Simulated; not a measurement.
Ir: stiffness from a series of strains

```yaml
crystal:
  lattice:
    - [0.00000, 1.91970, 1.91970]
    - [1.91970, 0.00000, 1.91970]
    - [1.91970, 1.91970, 0.00000]
  atoms:
    - { symbol: Ir, position: [0.00000, 0.00000, 0.00000] }
```

The cell comes from COD entry 9008470, which wasn't checked; take it as a given geometry.

No spin–orbit coupling, which matters for the heavy atoms here.

All numbers below come from DFT, PBE, all-electron LAPW, scalar-relativistic.

Sampling and basis: a Γ-centred 15×15×15 k mesh, Fermi–Dirac smearing of 0.05 eV, basis error target 0.5 meV/atom, no spin polarisation.

The strain is applied along the Cartesian axes of the cell as listed (γ is the engineering shear, twice εxy = εyz = εzx). Fractional coordinates are held (clamped ions).

σ is the change of stress from the unstrained cell, whose pressure is 8.85 GPa (positive in compression); in σ tension is positive, so slopes are stress–strain coefficients at that pressure. In a metal the k mesh adds noise.

Only quantities that a quadratic follows smoothly over the whole series are listed; rougher ones are left out.

```tsv
γ	σxy (GPa)
-0.0300	-8.40
-0.0200	-5.61
-0.0100	-2.81
0.0000	0.00
0.0100	2.85
0.0300	8.66
```

Problem. Fit the series and read off the stiffness at zero strain.

Solution. Least-squares fits y = p0 + p1 x + p2 x² to the rows give σxy (GPa): p1 = 284, p2 = 140. So C44 (clamped ions) = 284 GPa.

Problem. One run, at γ = 0.0200, is withheld. Predict its row.

Solution. The fits give 5.74; the run gave 5.76.

Timing: 7 timed runs behind this took 21 to 39 s of wall time each (median 36 s), on one thread of Arm Neoverse V2 (where recorded). Launch command of the longest: `dft run input.yaml --threads 1 --pin off --max-ram 3072MiB --backend cpu --events-out ev --progress --plain --runs-dir out`. Some hosts were shared, and the program was a development build.
